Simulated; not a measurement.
Runs of the program on YSi. The structure is orthorhombic, space group Cmcm (No. 63). The conventional cell has a = 4.287 Å, b = 10.568 Å, c = 3.834 Å, α = 90.00°, β = 90.00°, γ = 90.00°. Y (site symmetry m2m) is surrounded by 7 Si at 2.96 to 3.13 Å. Around Si (site symmetry m2m) lie 2 Si at 2.49 Å. The cell is a database's computed one.

```tsv
level	gap on the mesh (eV)	pressure (GPa)	relaxed volume (Å³/atom)
PBEsol+D3(BJ)	none	0.0	20.37
PBEsol	none	0.0	21.07
PBEsol+D4	none	0.0	(a)
PBEsol+D3(BJ)-ATM	none	0.0	20.46
```

Alike in all rows: task relaxation of cell and atoms; potentials or basis built-in PAW; no spin polarisation; cell relaxed; k mesh 7 × 7 × 7; cutoff (eV) 420; smearing fermi-dirac 0.05 eV.

Task: Estimate the missing entries.

Result: (a) 20.74.

Caveats: the plane-wave basis is chosen anew once the cell has moved, so the energies of steps on either side of that aren't comparable; the PAW data sets come from PBE, with cores solved anew for the run's functional, which leaves a small shift of forces and pressure; pairwise dispersion overbinds metals, which lowers pressure and volume (some runs).

A k mesh can miss the band edges, and the runs leave out spin-orbit coupling on Y.

A gap of «none» marks a metal or a gap under the smearing width.

Time and hardware: 4 timed runs behind this (inputs of 4 atoms) took 24 to 26 s of wall time each, on 2 threads of Arm Neoverse V1. For example: PBEsol+D3(BJ) cell relaxation, 24 s; PBEsol+D4 cell relaxation, 26 s; PBEsol cell relaxation, 26 s. Each time covers all that its run computed. The hosts were shared with other jobs. The program was a development build.
